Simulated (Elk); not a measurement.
**RaF2 under changes of volume**

One of the cells (21.950 Å³/atom); the others are scaled copies at fixed shape and fractional positions:

```
CELL_PARAMETERS angstrom
0.00000 3.20509 3.20509
3.20509 0.00000 3.20509
3.20509 3.20509 0.00000
ATOMIC_POSITIONS crystal
Ra 0.00000 0.00000 0.00000
F 0.75000 0.75000 0.75000
F 0.25000 0.25000 0.25000
```

```yaml
Program: Elk 11.2.3 (patched build)
Functional: PBEsol
Potentials_or_basis: APW+lo converged
rgkmax: 10
k_mesh: 7 × 7 × 7
Occupations: fermi-dirac, width 0.05 eV
Spin: no spin polarisation
```

| volume (Å³/atom) | energy over the lowest point (meV/atom) | gap on the mesh (eV) |
| --- | --- | --- |
| 20.659 | ? | ? |
| 21.089 | 0.00 | 6.03 |
| 21.519 | 1.39 | 5.96 |
| 21.950 | 5.50 | 5.90 |
| 22.380 | 12.03 | 5.83 |
| 22.810 | 20.71 | 5.76 |

**Question.** What does the run at 20.659 Å³/atom give?

**Answer.** Energy over the lowest point 1.73 meV/atom; gap on the mesh 6.10 eV.

Worked out: A Birch-Murnaghan fit of order 3 (a polynomial in V^(-2/3)) to the other rows has its minimum at 21.10 Å³/atom with B0 = V·E''(V) = 55 GPa and B' = 4.6. It gives 1.66 meV/atom at 20.659 Å³/atom, against the run's 1.73. A straight line through the other rows of the gap, of slope -3.42 eV per unit of ln V, extrapolates to 6.10 eV, against the run's 6.10.

Energies are extrapolated to zero smearing.

Caveats: spin-orbit coupling is left out, which moves the levels of the heavy elements; an odd mesh through Γ misses points on the zone boundary, where band edges often lie.

Run times: 6 timed runs behind this (PBEsol equation of state; inputs of 3 atoms) took 77 to 87 s of wall time each (median 83 s), on 4 threads of AMD EPYC 7571. The hosts were shared with other jobs.
